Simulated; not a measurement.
K₃Sb (started from an entry of an open crystallographic database) at its r2SCAN geometry, run at 4 levels of theory. No magnetic order and no zero-point or thermal motion.

The PBE+SOC input:
```yaml
crystal:
  lattice:
    - [0.0, 4.2247393017, 4.2247393017]
    - [4.2247393017, 0.0, 4.2247393017]
    - [4.2247393017, 4.2247393017, 0.0]
  atoms:
    - { symbol: K, position: [0.5, 0.5, 0.5] }
    - { symbol: K, position: [0.75, 0.75, 0.75] }
    - { symbol: K, position: [0.25, 0.25, 0.25] }
    - { symbol: Sb, position: [0.0, 0.0, 0.0] }
kpoints:
  mp_grid: { grid: [6, 6, 6] }
  band_path:
    path:
      - [0.0, 0.0, 0.0]
      - [0.5, 0.0, 0.5]
      - [0.625, 0.25, 0.625]
      - [0.375, 0.375, 0.75]
      - [0.5, 0.5, 0.5]
      - [0.5, 0.25, 0.75]
    npoints: 1
hamiltonian:
  xc: pbe
scf:
  occupations: { method: fermi_dirac, width: 0.02 }
  n_extra_bands: 10
magnetization:
  noncollinear: true
  spin_orbit: true
output:
  forces: true
  stress: true
  eigenvalues: true
```

Main results, then, where recorded, the levels near the gap in eV from the Fermi energy (columns number the bands from 0), one row a point of the path (Γ, X, U, K, L, W):
```
Crystal: 4 atoms, lattice volume = 150.810 Å³
Symmetry: 48 space group operations + 48 with time reversal
Magnetic group: BNS 225.117 (UNI 1619)
```
```
Basis set: ecut = 420 eV, 2891 PW (Γ)
k-points: 16 of 216
SCF 1 converged in 8 iterations: F = -11101.882566 eV  dr2 = 3.42e-8
Free energy (F): -11101.882566 eV
Fermi energy:    5.122636 eV
--- Stress (GPa, compression-positive) ---
        0.548275       0.000000       0.000000
        0.000000       0.548275       0.000000
        0.000000       0.000000       0.548275
  P = ⅓ Tr σ = 0.5483 GPa (5.483 kbar)
```
```tsv
band_36	band_37	band_38	band_39	band_40	band_41	band_42	band_43	band_44	band_45	band_46	band_47
-0.803	-0.803	-0.354	-0.354	-0.354	-0.354	0.315	0.315	2.396	2.396	2.396	2.396
-1.596	-1.596	-0.674	-0.674	-0.420	-0.420	1.073	1.073	1.674	1.674	3.981	3.981
-1.420	-1.420	-1.046	-1.046	-0.548	-0.548	1.464	1.464	2.356	2.356	3.678	3.678
-1.420	-1.420	-1.046	-1.046	-0.548	-0.548	1.464	1.464	2.356	2.356	3.678	3.678
-1.747	-1.747	-0.731	-0.731	-0.462	-0.462	2.034	2.034	3.009	3.009	3.027	3.027
-1.322	-1.322	-1.059	-1.059	-0.727	-0.727	1.539	1.539	2.869	2.869	2.924	2.924
```

The PBE+SOC gap is direct at Γ: 0.67 eV.

HSE06. Against the first input these blocks differ (the band path and keys that only write files left aside):
```yaml
kpoints:
  mp_grid: { grid: [4, 4, 4] }
hamiltonian:
  xc: hse06
scf:
  occupations: { method: fixed }
  n_extra_bands: 5
```
(magnetization left out)

```
Basis set: ecut = 420 eV, 2891 PW (Γ)
k-points: 8 of 64
SCF 1 stopped early in 3 iterations: F = -11099.388043 eV  dr2 = 8.72e-6
Exchange kernel: α = 0.2500, screened, ω = 0.2079 Å⁻¹, Wigner–Seitz truncation, v(0) = 1046.6149 eV·Å³, q-mesh 4×4×4
SCF 2 stopped early in 7 iterations: F = -11106.475729 eV  dr2 = 4.82e-7
hybrid outer 1: dexx = +7.160e-3 eV, tail = 2.53e-5 eV
SCF 3 converged in 4 iterations: F = -11106.475755 eV  dr2 = 5.77e-10
hybrid outer 2: dexx = +3.707e-7 eV, tail = 8.13e-9 eV, Δε = 1.14e-3 eV
Free energy (F): -11106.475755 eV
Fermi energy:    4.278900 eV
--- Stress (GPa, compression-positive) ---
        0.195338       0.000000       0.000000
        0.000000       0.195338       0.000000
        0.000000       0.000000       0.195338
  P = ⅓ Tr σ = 0.1953 GPa (1.953 kbar)
```
```tsv
band_18	band_19	band_20	band_21	band_22	band_23
0.000	0.000	0.000	1.363	3.607	3.607
-1.172	-0.099	-0.099	2.119	2.802	5.369
-0.944	-0.620	-0.114	2.548	3.524	4.912
-0.944	-0.620	-0.114	2.548	3.524	4.912
-1.335	-0.116	-0.116	3.127	4.173	4.173
-0.731	-0.731	-0.310	2.638	4.117	4.117
```

HSE06 gives a direct gap of 1.36 eV at Γ. The mean stress, +0.2 GPa, is small, and the program warns that its thresholds are loose for a hybrid's stress.

Problem. Another run on the same cell gave
```
Basis set: ecut = 420 eV, 2891 PW (Γ)
k-points: 8 of 64
SCF 1 stopped early in 3 iterations: F = -11099.388095 eV  dr2 = 1.27e-5
SCF 2 stopped early in 7 iterations: F = -11103.227209 eV  dr2 = 1.32e-7
hybrid outer 1: dexx = +2.243e-3 eV, tail = 2.73e-6 eV
SCF 3 converged in 2 iterations: F = -11103.227220 eV  dr2 = 1.09e-8
hybrid outer 2: dexx = +3.162e-8 eV, tail = 2.34e-8 eV, Δε = 4.90e-4 eV
Free energy (F): -11103.227220 eV
Fermi energy:    4.258081 eV
--- Stress (GPa, compression-positive) ---
        0.318878       0.000000       0.000000
        0.000000       0.318878       0.000000
        0.000000       0.000000       0.318878
  P = ⅓ Tr σ = 0.3189 GPa (3.189 kbar)
```
```tsv
band_18	band_19	band_20	band_21	band_22	band_23
0.000	0.000	0.000	1.422	3.656	3.656
-1.161	-0.089	-0.089	2.216	2.872	5.347
-0.938	-0.618	-0.108	2.636	3.590	4.958
-0.938	-0.618	-0.108	2.636	3.590	4.958
-1.331	-0.119	-0.119	3.202	4.247	4.247
-0.726	-0.726	-0.308	2.725	4.165	4.165
```
Which level of theory and mesh gave it?

Solution. It is DDH-PBE0, judged by the exchange loop and the size of the gap (a near hybrid could fit too), on 4×4×4; the blocks that differ from the first input, but for the band path:
```yaml
crystal:
  host: atoms
kpoints:
  mp_grid: { grid: [4, 4, 4] }
hamiltonian:
  xc:
    exchange: pbe
    correlation: pbe
    exx: { coeff: inverse_dielectric }
scf:
  occupations: { method: fixed }
  n_extra_bands: 5
```
(magnetization left out)
DDH-PBE0 gives a direct gap of 1.42 eV at Γ. The mean stress, +0.3 GPa, is small, and the program warns that its thresholds are loose for a hybrid's stress.

Problem. Another run on the same cell gave
```
Basis set: ecut = 420 eV, 2891 PW (Γ)
k-points: 8 of 64
SCF 1 stopped early in 3 iterations: F = -11099.388034 eV  dr2 = 8.92e-6
SCF 2 stopped early in 6 iterations: F = -11106.372307 eV  dr2 = 2.33e-6
hybrid outer 1: dexx = +1.238e-2 eV, tail = 3.06e-5 eV
SCF 3 converged in 4 iterations: F = -11106.372381 eV  dr2 = 3.35e-9
hybrid outer 2: dexx = +8.813e-7 eV, tail = 1.67e-8 eV, Δε = 1.55e-3 eV
Free energy (F): -11106.372381 eV
Fermi energy:    3.940842 eV
--- Stress (GPa, compression-positive) ---
        0.162628       0.000000       0.000000
        0.000000       0.162628       0.000000
        0.000000       0.000000       0.162628
  P = ⅓ Tr σ = 0.1626 GPa (1.626 kbar)
```
```tsv
band_18	band_19	band_20	band_21	band_22	band_23
0.000	0.000	0.000	1.959	4.290	4.290
-1.229	-0.115	-0.115	2.764	3.459	6.071
-0.995	-0.657	-0.128	3.206	4.201	5.606
-0.995	-0.657	-0.128	3.206	4.201	5.606
-1.405	-0.131	-0.131	3.772	4.854	4.854
-0.771	-0.771	-0.335	3.303	4.802	4.802
```
Which level of theory and mesh gave it?

Solution. It is PBE0, judged by the exchange loop and the size of the gap (a near hybrid could fit too), on 4×4×4; the blocks that differ from the first input, but for the band path:
```yaml
kpoints:
  mp_grid: { grid: [4, 4, 4] }
hamiltonian:
  xc: pbe0
scf:
  occupations: { method: fixed }
  n_extra_bands: 5
```
(magnetization left out)
PBE0 gives a direct gap of 1.96 eV at Γ. The mean stress, +0.2 GPa, is small, and the program warns that its thresholds are loose for a hybrid's stress.

The hybrids run on coarser meshes, which limits their stresses and small splittings of levels.

Totals of different functionals, or with and without spin-orbit coupling, can't be compared.

Only the levels marked +SOC include spin-orbit coupling.

The meshes of the hybrids are coarse, so their gaps aren't converged to the digits shown.

Run times: 8 timed runs behind this (inputs of 4 atoms) took 5.8 s to 2.4 min of wall time each (median 27 s), on 2 threads of Intel Xeon Platinum 8375C (Ice Lake). Among them: PBE band structure, 5.8 s; PBE relaxation, 8.9 s; r2SCAN relaxation, 23 s; PBE0 single point, 1.9 min; HSE06 single point, 2 min. Launch command: `dft run input.yaml --threads 2 --pin off --max-ram 2211MiB --backend cpu --events-out ev --progress --plain --runs-dir out`. Each time covers all that its run computed. The machines were shared, so the times are rough. The program was a development build.
